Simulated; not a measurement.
**Metals for narrow wires: resistivity and mean free path (computed with an electronic-structure code)**

Each crystal stands within 0.5 GPa of zero pressure with PBE and no spin–orbit coupling; phonons and couplings come from displaced supercells, the resistivity from the Boltzmann equation with phonon scattering alone, along x at 300 K (rows differ by under 15 % between x, y and z). Metals with unstable phonons, strong anisotropy, over 60 μΩ cm or the few carriers of a semimetal are left out, and so are runs in which ρ at 300 K or λ_tr along any axis moves by over 10 % from the next coarser mesh. A star marks cells from a database or a prototype that need not be known phases.

One of the inputs (Sn2Pt (Fm-3m)); the others differ in cell, meshes and supercell:

```yaml
crystal:
  lattice:
    - [0.0, 3.2764849999, 3.2764849999]
    - [3.2764849999, 0.0, 3.2764849999]
    - [3.2764849999, 3.2764849999, 0.0]
  atoms:
    - { symbol: Sn, position: [0.25, 0.25, 0.25] }
    - { symbol: Sn, position: [0.75, 0.75, 0.75] }
    - { symbol: Pt, position: [0.0, 0.0, 0.0] }
basis:
  ecutwfc: 420
  ecutrho_ratio: 4
kpoints:
  mp_grid: { grid: [10, 10, 10] }
hamiltonian:
  xc: pbe
scf:
  occupations: { method: methfessel_paxton, width: 0.2 }
output: {}
phonons:
  supercell: [2, 2, 2]
  qpath:
    path:
      - [[0.0, 0.0, 0.0], [0.5, 0.0, 0.5], [0.625, 0.25, 0.625]]
      - [[0.375, 0.375, 0.75], [0.0, 0.0, 0.0], [0.5, 0.5, 0.5], [0.5, 0.25, 0.75], [0.5, 0.0, 0.5]]
    npoints: 6
  electrical_resistivity: { mesh: [20, 20, 20], temperatures: [50, 100, 200, 300, 500] }
  superconductivity: { mesh: [20, 20, 20], eliashberg_equations: false }
```

```bash
dft run input.yaml --threads 8 --pin off --max-ram 15360MiB --backend cpu --events-out ev --progress --plain --runs-dir out
```

Time: 3.1 min on 8 threads of Intel(R) Xeon(R) Platinum 8259CL CPU @ 2.50GHz (Skylake/Cascade Lake), with other jobs on the host, peak memory 6 GiB.

```json
{"crystal": "Ga2Pt (Fm-3m)", "supercell": "2×2×2", "λ_tr": "0.678", "ħω_p (eV)": "7.89", "ρ·ℓ (10⁻¹⁶ Ω m²)": "8.37", "formula ρ (μΩ cm)": "13.15", "Boltzmann ρ (μΩ cm)": "12.81", "largest change of ρ or λ_tr from the next coarser mesh (%)": "6"}
{"crystal": "Pd (Fm-3m)", "supercell": "3×3×3", "λ_tr": "0.475", "ħω_p (eV)": "7.08", "ρ·ℓ (10⁻¹⁶ Ω m²)": "4.29", "formula ρ (μΩ cm)": "11.44", "Boltzmann ρ (μΩ cm)": "9.80", "largest change of ρ or λ_tr from the next coarser mesh (%)": "5"}
{"crystal": "NbRh (P4/mmm)", "supercell": "2×2×2", "λ_tr": "0.573", "ħω_p (eV)": "7.40", "ρ·ℓ (10⁻¹⁶ Ω m²)": "5.87", "formula ρ (μΩ cm)": "12.64", "Boltzmann ρ (μΩ cm)": "11.22", "largest change of ρ or λ_tr from the next coarser mesh (%)": "6"}
{"crystal": "AlRu (Pm-3m)", "supercell": "2×2×2", "λ_tr": "0.367", "ħω_p (eV)": "7.57", "ρ·ℓ (10⁻¹⁶ Ω m²)": "5.74", "formula ρ (μΩ cm)": "7.73", "Boltzmann ρ (μΩ cm)": "6.96", "largest change of ρ or λ_tr from the next coarser mesh (%)": "7"}
{"crystal": "LaZn (Pm-3m)", "supercell": "2×2×2", "λ_tr": "0.816", "ħω_p (eV)": "4.68", "ρ·ℓ (10⁻¹⁶ Ω m²)": "11.57", "formula ρ (μΩ cm)": "44.99", "Boltzmann ρ (μΩ cm)": "42.39", "largest change of ρ or λ_tr from the next coarser mesh (%)": "5"}
{"crystal": "Sn2Pt (Fm-3m)", "supercell": "2×2×2", "λ_tr": "0.376", "ħω_p (eV)": "5.80", "ρ·ℓ (10⁻¹⁶ Ω m²)": "14.03", "formula ρ (μΩ cm)": "13.50", "Boltzmann ρ (μΩ cm)": "?", "largest change of ρ or λ_tr from the next coarser mesh (%)": "9"}
```

The formula is ρ = 2π λ_tr k_B T/(ħ ε0 ω_p²); ρ·ℓ is the product of resistivity and mean free path, which the Fermi surface alone fixes.

Q: Predict the Boltzmann resistivity of Sn2Pt (Fm-3m) from the other rows.

A: The ratio of Boltzmann to formula runs from 0.86 to 0.97, mean 0.912. So ρ ≈ 0.912 × 13.50 = 12.31 μΩ cm. The run gives 13.14 μΩ cm, 6 % from the estimate.

Q: In wires much thinner than the mean free path, surface and grain scattering add a resistivity that scales as ρ·ℓ over the width. Which crystal conducts best in bulk, and which has the smallest such penalty?

A: Bulk: AlRu (Pm-3m) (6.96 μΩ cm). Smallest ρ·ℓ: Pd (Fm-3m) (4.29 × 10⁻¹⁶ Ω m²). Mean free paths at 300 K, ℓ = ρ·ℓ/ρ: Ga2Pt (Fm-3m) 6.5 nm, Pd (Fm-3m) 4.4 nm, NbRh (P4/mmm) 5.2 nm, AlRu (Pm-3m) 8.2 nm, LaZn (Pm-3m) 2.7 nm, Sn2Pt (Fm-3m) 10.7 nm.

Caveats: no spin-orbit coupling, which matters for these elements; not converged in the fine mesh; small supercell, couplings not converged in it; the structure shown need not be the compound's ambient one.

Low bulk resistivity and a small thin-wire penalty are separate properties here. The first needs weak transport coupling and a large plasma frequency, while the second favours a large Fermi-surface area, whatever the carrier velocity. Pd's extensive d-derived sheets probably explain its smallest ρ·ℓ, even though AlRu conducts better in bulk. Sn2Pt couples almost as weakly as AlRu, but its lower plasma frequency makes it more resistive. Ga2Pt reaches nearly the same resistivity as Sn2Pt by the opposite balance, with stronger coupling offset by a larger Drude weight. LaZn combines the strongest coupling with the lowest plasma frequency, and its large ρ·ℓ despite the shortest mean free path shows that a short path alone doesn't guarantee good scaling.

For comparable surface and grain scattering, Pd can overtake AlRu only in wires narrow enough for the penalty to outweigh AlRu's bulk advantage. Whether real AlRu films keep that advantage remains open, since antisite disorder would add a residual resistivity absent from the perfectly ordered crystal.
